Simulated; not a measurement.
InTe (Fm-3m) under several functionals

Plane-wave DFT with scalar-relativistic PAW potentials. The same structure was relaxed (cell and atoms, symmetry kept) in separate runs at each level. No spin polarisation.

```tsv
level	cutoff (eV)	k mesh	V (Å³/atom)	a (Å)	B0 (GPa)
PBE+D3(BJ)	420	12×12×12	29.535	6.182	–
r2SCAN	500	12×12×12	30.210	6.229	–
PBE	420	12×12×12	31.037	6.285	39
```

Task: Where does PBEsol (420 eV, k mesh 12×12×12) fall?

Result: V (Å³/atom) 29.170, a (Å) 6.157. Its volume is the smallest of the set. The usual order of volumes, PBEsol < PBE, holds here (29.170, 31.037 Å³/atom). As a rule PBEsol, built on the gradient expansion of slowly varying densities, lies between LDA and PBE; PBE's stronger gradient term for exchange weakens bonds. Adding D3 to PBE changes the volume by -4.8 %; the term is attractive, so it pulls cells in. In metals the pairwise form ignores screening by the conduction electrons, so it can pull in too far. r2SCAN lies 2.7 % under PBE in volume.

Time and hardware: 11 of the runs behind this (inputs of 2 atoms) took 2.2 to 48 s of wall time each (median 4.2 s), on 1 to 2 threads of AMD EPYC 9R45 (Zen 5) or Arm Neoverse V2 (where recorded). Some hosts were shared, and the program was a development build.
